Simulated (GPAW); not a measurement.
The system is Be.

```
Be
1.0
     2.28530    0.00000    0.00000
    -1.14265    1.97913    0.00000
     0.00000    0.00000    3.58420
Be
2
Direct
  0.66667 0.33333 0.75000
  0.33333 0.66667 0.25000
```

| Item | Value |
| --- | --- |
| Program | GPAW 26.7.0 |
| Task | relaxation of cell and atoms |
| Functional | PBEsol |
| Dispersion | D3(BJ) |
| Potentials or basis | PAW data sets generated in the run's folder for this functional |
| Cutoff | 800 eV |
| Basis | pw |
| k mesh | 11 × 11 × 6 |
| Occupations | fermi-dirac, width 0.05 eV |
| Spin | no spin polarisation |

At the start: pressure -9.2 GPa; volume 8.11 Å³/atom.

Task: Where does the relaxation end?

Result: Over 4 steps the energy falls by 19.2 meV/atom and the volume is 7.48 Å³/atom (-7.7 %); space group P6_3/mmc (No. 194, to 0.05 Å).

The path:
| step | energy change (eV) | largest force (eV/Å) | pressure (GPa) | volume (Å³) |
| --- | --- | --- | --- | --- |
| 1 | 0.0000 | 0.0000 | -9.23 | 16.21 |
| 2 | -0.0088 | 0.0000 | -8.21 | 16.05 |
| 3 | -0.0383 | 0.0000 | 0.55 | 14.90 |
| 4 | -0.0384 | 0.0000 | 0.01 | 14.96 |

Final structure:
```xyz
2
Lattice="2.2216 0.0000 0.0000 -1.1108 1.9240 0.0000 0.0000 0.0000 3.5005" Properties=species:S:1:pos:R:3 pbc="T T T"
Be    1.1108    0.6413    2.6253
Be    0.0000    1.2827    0.8751
```

Caveat: the real-space grid changes only in steps as the cell moves; pairwise dispersion overbinds metals, which lowers pressure and volume.

Cost: the PBEsol+D3(BJ) cell relaxation behind this (2 atoms in its input) took 16 s on one thread of Intel Xeon 6975P-C (Granite Rapids). The host was shared, so the time is rough.
